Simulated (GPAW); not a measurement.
# MnGe (P2_13) in GPAW: band structure with r2SCAN

Aim: the band structure of MnGe with r2SCAN.

Program: GPAW 26.7.0. These are calculated values, not measurements. Logs are shortened: lines on timing, memory, paths and dates and some standing lists are left out, and cuts for length are marked. The log counts tension as positive stress, the text compression.

## 1. Starting point

It takes space group P2_13 (No. 198, cubic). Conventional cell: a = 4.725 Å, b = 4.725 Å, c = 4.725 Å, α = 90.00°, β = 90.00°, γ = 90.00°. Around Ge (site symmetry 3) lie 7 Mn at 2.41 to 2.65 Å. Around Mn (site symmetry 3) lie 7 Ge at 2.41 to 2.65 Å.

The cell is a database's computed one.

## 2. Band structure, r2SCAN, collinear spin, ferromagnetic start

The input, run.py:

```python
from ase import Atoms
from ase.dft.bandgap import bandgap
from ase.io import write
from ase.units import GPa
from ase.parallel import parprint
from gpaw import GPAW, PW

atoms = Atoms(['Ge', 'Ge', 'Ge', 'Ge', 'Mn', 'Mn', 'Mn', 'Mn'],
              cell=[[4.72500306, 0.0, 0.0],
                    [0.0, 4.72500306, 0.0],
                    [0.0, 0.0, 4.72500306]],
              scaled_positions=[[0.15763663, 0.15763663, 0.15763663],
                                [0.65763663, 0.34236337, 0.84236337],
                                [0.84236337, 0.65763663, 0.34236337],
                                [0.34236337, 0.84236337, 0.65763663],
                                [0.86288818, 0.86288818, 0.86288818],
                                [0.36288818, 0.63711182, 0.13711182],
                                [0.13711182, 0.36288818, 0.63711182],
                                [0.63711182, 0.13711182, 0.36288818]],
              pbc=True)
atoms.set_initial_magnetic_moments([0.0, 0.0, 0.0, 0.0, 4.0, 4.0, 4.0, 4.0])

calc = GPAW(mode=PW(600),
            xc='MGGA_X_R2SCAN+MGGA_C_R2SCAN',
            kpts={'size': (4, 4, 4), 'gamma': True},
            occupations={'name': 'fermi-dirac', 'width': 0.05},
            nbands=66,
            convergence={'density': 1e-05, 'energy': 1e-05},
            maxiter=150,
            txt='gpaw.txt')
atoms.calc = calc
energy = atoms.get_potential_energy()
forces = atoms.get_forces()
stress = atoms.get_stress()
calc.write('gs.gpw')
write('result.traj', atoms)
parprint(f'Energy: {energy:.6f} eV')
parprint('Forces (eV/A):')
parprint(forces.round(4))
parprint('Stress (GPa):', (stress / GPa).round(3))
parprint('Moments:', calc.get_magnetic_moments().round(3))
parprint('Fermi level:', round(calc.get_fermi_level(), 4), 'eV')
parprint(f'Gap: {bandgap(calc)[0]:.4f} eV, direct: {bandgap(calc, direct=True)[0]:.4f} eV')

path = atoms.cell.bandpath('GXMGRX,MR', npoints=60, eps=1e-4)
bs_calc = calc.fixed_density(kpts=path, symmetry='off', nbands=93,
                             convergence={'bands': 'CBM+6.0', 'eigenstates': 1e-6}, txt='bands.txt')
bs = bs_calc.band_structure()
bs.write('bs.json')
parprint(f'Gap on the path: {bandgap(bs_calc)[0]:.4f} eV')
```

Potentials or basis: GPAW PAW data sets (gpaw-data 1.2.1), pw.

The run is started by

```console
OMP_NUM_THREADS=1 mpirun -n 4 gpaw python run.py
```

gpaw.txt:

```text
__  _  _
 | _ |_)|_||  |
 |__||  | ||/\| - 26.7.0

Input parameters:
  mode=PW(ecut=600.0),
  convergence={'density': 1e-05, 'energy': 1e-05},
  kpts=MonkhorstPack(size=(4, 4, 4), gamma=True),
  maxiter=150,
  nbands=66,
  occupations=Occupations(name='fermi-dirac', width=0.05),
  xc=XC(name='MGGA_X_R2SCAN+MGGA_C_R2SCAN')

Diagonalizing LCAO Hamiltonian
Converting LCAO to pw mode
    .-----------.
   /|         Mn|
  / |           |
 *  |   GeGe    |
 |  Mn          |
 |  |        Ge |
 |  .--MnMn-----.
 | /           /
 |/Ge         /
 *-----------*

Atoms  # Å, Bohr magnetons
|   | symbol |        x |        y |        z |    initial magnetic moments |
|---|--------|----------|----------|----------|-----------------------------|
| 0 |     Ge | 0.744834 | 0.744834 | 0.744834 | ( 0.0000,  0.0000,  0.0000) |
| 1 |     Ge | 3.107335 | 1.617668 | 3.980170 | ( 0.0000,  0.0000,  0.0000) |
| 2 |     Ge | 3.980170 | 3.107335 | 1.617668 | ( 0.0000,  0.0000,  0.0000) |
| 3 |     Ge | 1.617668 | 3.980170 | 3.107335 | ( 0.0000,  0.0000,  0.0000) |
| 4 |     Mn | 4.077149 | 4.077149 | 4.077149 | ( 0.0000,  0.0000,  4.0000) |
| 5 |     Mn | 1.714648 | 3.010355 | 0.647854 | ( 0.0000,  0.0000,  4.0000) |
| 6 |     Mn | 0.647854 | 1.714648 | 3.010355 | ( 0.0000,  0.0000,  4.0000) |
| 7 |     Mn | 3.010355 | 0.647854 | 1.714648 | ( 0.0000,  0.0000,  4.0000) |

Unit cell  # Å
| periodic |        x |        y |        z |  lengths |    angles |
|----------|----------|----------|----------|----------|-----------|
|      yes | 4.725003 | 0.000000 | 0.000000 | 4.725003 | 90.000000 |
|      yes | 0.000000 | 4.725003 | 0.000000 | 4.725003 | 90.000000 |
|      yes | 0.000000 | 0.000000 | 4.725003 | 4.725003 | 90.000000 |

Number of symmetries: 3
Symmetry operations  # r_c * U_cc + t_c -> r_c
|   | kind |            matrix            |
|---|------|------------------------------|
| 0 |  E   |  1, 0, 0,  0, 1, 0,  0, 0, 1 |
| 1 |  C3  |  0, 1, 0,  0, 0, 1,  1, 0, 0 |
| 2 |  C3  |  0, 0, 1,  1, 0, 0,  0, 1, 0 |

BZ-sampling:
  Number of BZ points: 64
  Number of IBZ points: 14

  Monkhorst-Pack size: [4, 4, 4]
  Monkhorst-Pack shift: [0.125, 0.125, 0.125]

K-points  # in reciprocal-cell coordinates
|     |                                coordinates |     weight |
|-----|--------------------------------------------|------------|
|   0 | (  0.00000000,   0.00000000,   0.00000000) | 0.01562500 |
|   1 | (  0.25000000,   0.00000000,  -0.25000000) | 0.09375000 |
|   2 | (  0.25000000,   0.00000000,   0.00000000) | 0.09375000 |
|   3 | (  0.25000000,   0.25000000,  -0.25000000) | 0.09375000 |
|   4 | (  0.25000000,   0.25000000,   0.00000000) | 0.09375000 |
|   5 | (  0.25000000,   0.25000000,   0.25000000) | 0.03125000 |
|   6 | (  0.50000000,   0.00000000,   0.00000000) | 0.04687500 |
|   7 | (  0.50000000,   0.00000000,   0.25000000) | 0.09375000 |
|   8 | (  0.50000000,   0.25000000,  -0.25000000) | 0.09375000 |
|   9 | (  0.50000000,   0.25000000,   0.00000000) | 0.09375000 |
| ... |                                            |            |
|  13 | (  0.50000000,   0.50000000,   0.50000000) | 0.01562500 |

Plane wave coefficients: 3575
Cutoff: 600.0 eV

Spin-components: 2 (collinear spins)
Bands:           66
Projectors:      44
Spin-degeneracy: 1
Datatype:        complex128

Parallelization:
  kpt:    4
  domain: 1
  band:   1

Density:
  Valence electrons: 76.0
  Components: 2
  Grid points: [27 27 27]
  Charge: 0.0  # |e|

Potential:
  Grid points: [27 27 27]

species:
  Ge:
    name:    Germanium
    Z:       32.0
    valence: 4
    core:    28
    charge:  0.0  # [|e|]
    compensation charges:
      type: gauss
      rc: 0.32  # [Å]
      lmax: 2
    cutoffs:
      filter: 1.77  # [Å]
      core: 3.42  # [Å]
    projectors
    | kind |    occ | energy [eV] | rcut [Å] |
    |------|--------|-------------|----------|
    |   4s |  2.000 |     -11.726 |    1.005 |
    |   4p |  2.000 |      -3.896 |    1.005 |
    |    s |        |      15.485 |    1.005 |
    |    p |        |      23.315 |    1.005 |
    |    d |        |       0.000 |    1.005 |

    Using partial waves for Ge as LCAO basis

  Mn:
    name:    Manganese
    Z:       25.0
    valence: 15
    core:    10
    charge:  0.0  # [|e|]
    compensation charges:
      type: gauss
      rc: 0.38  # [Å]
      lmax: 2
    cutoffs:
      filter: 2.14  # [Å]
      core: 0.86  # [Å]
    projectors
    | kind |    occ | energy [eV] | rcut [Å] |
    |------|--------|-------------|----------|
    |   3s |  2.000 |     -85.859 |    1.275 |
    |   4s |  2.000 |      -5.106 |    1.275 |
    |   3p |  6.000 |     -54.597 |    1.281 |
    |   4p |  0.000 |      -1.371 |    1.281 |
    |   3d |  5.000 |      -6.771 |    1.138 |
    |    d |        |      20.441 |    1.138 |

    Using partial waves for Mn as LCAO basis

Reference energy: -354446.903701  # eV

eigensolver:
  PPCG
  Converge bands: occupied
  niter=2

density mixing:
  MSR1-Mixer
  Pratt-step length: 0.05
  Maximum mixing coefficient: 0.75
  Old densities: 10
  SVD Regularization: 0.005
  Good broyden scale: 1.0
  Trust region scale: 1.0
  Backstep threshold: 4.0
  History deletion threshold: 6.0
  Fourier metric: weight=20.0, sigma=0.015

occupation numbers:
  Fermi-Dirac:
    width: 0.0500  # eV

poisson solver:
  ecut: 4800.0  # eV

xc functional:
  name: MGGA_X_R2SCAN+MGGA_C_R2SCAN with 2 nearest neighbor stencil

convergence criteria:
- Maximum integral of absolute [dens]ity change: 1e-05 electrons / valence electron
- Maximum [total energy] change in last 3 cyles: 1e-05 eV / valence electron
- Maximum integral of absolute [eigenst]ate change: 4e-08 eV^2 / valence electron
maximum number of iterations: 150

SCF iterations
|iter     | |      energy | eigst |  dens |  magmom |
|---------|-|-------------|-------|-------|---------|
|iter:   1| | -117.531073 | +0.51 |       | +16.0333|
|iter:   2| | -108.172689 | -1.22 | -1.03 | +15.8199|
|iter:   3| | -109.487338 | -1.29 | -1.00 | +10.6642|
|iter:   4| | -109.607786 | -2.19 | -1.60 | +10.0539|
|iter:   5| | -109.643990 | -2.26 | -1.77 |  +8.3498|
|iter:   6| | -109.775785 | -2.62 | -1.80 |  +8.7815|
|iter:   7| | -109.658985 | -3.04 | -1.76 |  +8.7833|
|iter:   8| | -109.674784 | -3.56 | -2.39 |  +8.8424|
|iter:   9| | -109.676634 | -4.15 | -2.61 |  +8.8640|
|iter:  10| | -109.677608 | -4.22 | -2.87 |  +8.8749|
|iter:  11| | -109.677737 | -4.95 | -3.28 |  +8.8746|
|iter:  12| | -109.677751c| -5.47 | -3.65 |  +8.8708|
|iter:  13| | -109.677747c| -6.30 | -4.00 |  +8.8688|
|iter:  14| | -109.677742c| -6.79 | -4.27 |  +8.8674|
|iter:  15| | -109.677741c| -7.70c| -4.82 |  +8.8674|
|iter:  16| | -109.677740c| -7.54c| -5.06c|  +8.8674|

Converged in 16 steps
Energy contributions relative to reference atoms: (reference = -354446.903701)

Energy contributions:
  Kinetic:          96.984608
  Coulomb:         -78.185405
  Zero:              0.643301
  External:          0.000000
  Xc:             -129.105270
  Entropy:          -0.029948
  Spinorbit:         0.000000
  ----------------------------
  Free energy:    -109.692714
  Extrapolated:   -109.677740

dipole moment: (0.000581, 0.000581, 0.000581)  # |e|*Ang

Total magnetic moment: (0.000000, 0.000000, 8.867367)

Local magnetic moments
|        x |        y |         z |
|----------|----------|-----------|
| 0.000000 | 0.000000 | -0.131770 |  # Ge   0
| 0.000000 | 0.000000 | -0.131768 |  # Ge   1
| 0.000000 | 0.000000 | -0.131768 |  # Ge   2
| 0.000000 | 0.000000 | -0.131768 |  # Ge   3
| 0.000000 | 0.000000 |  2.501058 |  # Mn   4
| 0.000000 | 0.000000 |  2.501171 |  # Mn   5
| 0.000000 | 0.000000 |  2.501171 |  # Mn   6
| 0.000000 | 0.000000 |  2.501171 |  # Mn   7

Fermi level: 10.578
Eigenvalues  # (at kpt = [0.000, 0.000, 0.000])
| band index |      eig [eV] | occ [0-1] |      eig [eV] | occ [0-1] |
|------------|---------------|-----------|---------------|-----------|
|          0 |       -73.230 |     1.000 |       -69.587 |     1.000 |
|        ... |               |           |               |           |
|         31 |         7.330 |     1.000 |         9.349 |     1.000 |
|         32 |         8.040 |     1.000 |         9.501 |     1.000 |
|         33 |         8.040 |     1.000 |         9.501 |     1.000 |
|         34 |         8.040 |     1.000 |         9.501 |     1.000 |
|         35 |         9.083 |     1.000 |        12.215 |     0.000 |
|         36 |         9.083 |     1.000 |        12.215 |     0.000 |
[... 8 lines left out ...]
|         45 |        12.172 |     0.000 |        14.034 |     0.000 |
|         46 |        13.325 |     0.000 |        15.036 |     0.000 |
|        ... |               |           |               |           |
|         65 |        28.882 |     0.000 |        29.194 |     0.000 |

No gap
No difference between direct/indirect transitions

Forces  # eV/Ang
|        x |        y |        z |
|----------|----------|----------|
| -0.04527 | -0.04527 | -0.04527 |  # Ge   0
| -0.04522 |  0.04522 |  0.04524 |  # Ge   1
|  0.04524 | -0.04522 |  0.04522 |  # Ge   2
|  0.04522 |  0.04524 | -0.04522 |  # Ge   3
|  0.00084 |  0.00084 |  0.00084 |  # Mn   4
|  0.00081 | -0.00082 | -0.00081 |  # Mn   5
| -0.00081 |  0.00081 | -0.00082 |  # Mn   6
| -0.00082 | -0.00081 |  0.00081 |  # Mn   7

Stress tensor  # eV/Ang^3
|         x |         y |         z |
|-----------|-----------|-----------|
| -0.022860 |  0.000000 |  0.000000 |
|  0.000000 | -0.022860 |  0.000000 |
|  0.000000 |  0.000000 | -0.022860 |

# Writing to gs.gpw (mode='')
```

Wall time 5 min (4 MPI ranks of Intel Xeon Platinum 8559C (Emerald Rapids), shared host); peak memory 0.59 GiB.

What came out:

```
Free energy             : -109.6927 eV
Pressure                : 3.7 GPa
Largest force           : 0.078 eV/Å
Band gap along the path : none (metal or under the smearing width)
Net moment              : 8.87 μB per cell
Site moments            : Ge -0.13; Mn +2.50 μB
```

Forces in eV/Å, atoms in the order of the input:
```
Ge  -0.045 -0.045 -0.045
Ge  -0.045  0.045  0.045
Ge   0.045 -0.045  0.045
Ge   0.045  0.045 -0.045
Mn   0.001  0.001  0.001
Mn   0.001 -0.001 -0.001
Mn  -0.001  0.001 -0.001
Mn  -0.001 -0.001  0.001
```

Levels at the corners of the path, in eV from the Fermi level:
Spin up:
| point | band 39 | band 40 | band 41 | band 42 | band 43 | band 44 | band 45 | band 46 | band 47 | band 48 |
| --- | --- | --- | --- | --- | --- | --- | --- | --- | --- | --- |
| Γ | -1.43 | -1.43 | -0.73 | -0.73 | -0.73 | 1.59 | 1.59 | 1.59 | 2.75 | 2.75 |
| X | -1.24 | -1.24 | -1.10 | -1.10 | 0.62 | 0.62 | 0.68 | 0.68 | 3.59 | 3.59 |
| M | -1.69 | -1.69 | -0.47 | -0.47 | -0.10 | -0.10 | 1.24 | 1.24 | 2.05 | 2.05 |
| Γ | -1.43 | -1.43 | -0.73 | -0.73 | -0.73 | 1.59 | 1.59 | 1.59 | 2.75 | 2.75 |
| R | -1.78 | -1.78 | -0.82 | -0.82 | -0.82 | -0.82 | 4.29 | 4.29 | 4.29 | 4.29 |
| X | -1.24 | -1.24 | -1.10 | -1.10 | 0.62 | 0.62 | 0.68 | 0.68 | 3.59 | 3.59 |
| M | -1.69 | -1.69 | -0.47 | -0.47 | -0.10 | -0.10 | 1.24 | 1.24 | 2.05 | 2.05 |
| R | -1.78 | -1.78 | -0.82 | -0.82 | -0.82 | -0.82 | 4.29 | 4.29 | 4.29 | 4.29 |
Spin down:
| point | band 30 | band 31 | band 32 | band 33 | band 34 | band 35 | band 36 | band 37 | band 38 | band 39 |
| --- | --- | --- | --- | --- | --- | --- | --- | --- | --- | --- |
| Γ | -1.23 | -1.23 | -1.23 | -1.08 | -1.08 | -1.08 | 1.64 | 1.64 | 1.64 | 1.99 |
| X | -1.35 | -1.18 | -1.18 | -0.55 | -0.55 | 0.61 | 0.61 | 1.62 | 1.62 | 1.83 |
| M | -1.34 | -0.23 | -0.23 | 0.17 | 0.17 | 0.62 | 0.62 | 0.70 | 0.70 | 1.60 |
| Γ | -1.23 | -1.23 | -1.23 | -1.08 | -1.08 | -1.08 | 1.64 | 1.64 | 1.64 | 1.99 |
| R | -1.26 | -1.26 | -1.26 | 0.95 | 0.95 | 0.95 | 0.95 | 1.28 | 1.28 | 1.28 |
| X | -1.35 | -1.18 | -1.18 | -0.55 | -0.55 | 0.61 | 0.61 | 1.62 | 1.62 | 1.83 |
| M | -1.34 | -0.23 | -0.23 | 0.17 | 0.17 | 0.62 | 0.62 | 0.70 | 0.70 | 1.60 |
| R | -1.26 | -1.26 | -1.26 | 0.95 | 0.95 | 0.95 | 0.95 | 1.28 | 1.28 | 1.28 |

Caveat: the PAW data sets were made with another functional, which shifts forces and pressure a little.
